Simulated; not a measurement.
MoS2: the effect of target pressure

MoS2:

```
CELL_PARAMETERS angstrom
1.58000 0.91221 6.15000
-1.58000 0.91221 6.15000
0.00000 -1.82443 6.15000
ATOMIC_POSITIONS crystal
Mo 0.00000 0.00000 0.00000
S 0.41700 0.41700 0.41700
S 0.25000 0.25000 0.25000
```

Measurements of this composition are mostly on another form, of space group No. 194.

Alike in all runs:

| Property | Result |
| --- | --- |
| Program | unnamed code |
| Task | relaxation of cell and atoms |
| Functional | r2SCAN |
| Potentials or basis | built-in PAW |
| Cutoff | 500 eV (not typed: the program's choice for these potentials) |
| k mesh | 10 × 10 × 10 |
| Occupations | fermi-dirac, width 0.05 eV |
| Spin | no spin polarisation |

Each run relaxes the cell or the atoms first.

```tsv
target pressure	relaxed volume (Å³/atom)	gap on the mesh (eV)
0 GPa	19.02	1.27
2 GPa	?	?
5 GPa	16.95	0.82
10 GPa	16.05	0.59
20 GPa	14.89	0.25
30 GPa	14.09	none
```

What does the run with target pressure 2 GPa give?

Relaxed volume 17.81 Å³/atom; gap on the mesh 1.03 eV.

Worked out: A parabola through the other rows of the relaxed volume, of slope -0.299 Å³/atom per GPa there, gives 18.15 Å³/atom, against the run's 17.81.

Caveats: the plane-wave basis is chosen anew once the cell has moved, so the energies of steps on either side of that aren't comparable; the PAW data sets come from PBE, with cores solved anew for the run's functional, which leaves a small shift of forces and pressure; the volume moved by over 15 % (some runs).

A k mesh can miss the band edges.

A gap of «none» marks a metal or a gap under the smearing width.

Runs at the PBE level aren't shown here.

Cost: 6 timed runs behind this (r2SCAN cell relaxation; inputs of 3 atoms) took 45 to 71 s of wall time each (median 55 s), on 2 threads of Intel Xeon Platinum 8488C (Sapphire Rapids). Launch command: `dft run input.yaml --threads 2 --pin off --max-ram 5632MiB --backend cpu --events-out ev --progress --plain --runs-dir out`. The hosts were shared with other jobs. The program was a development build.
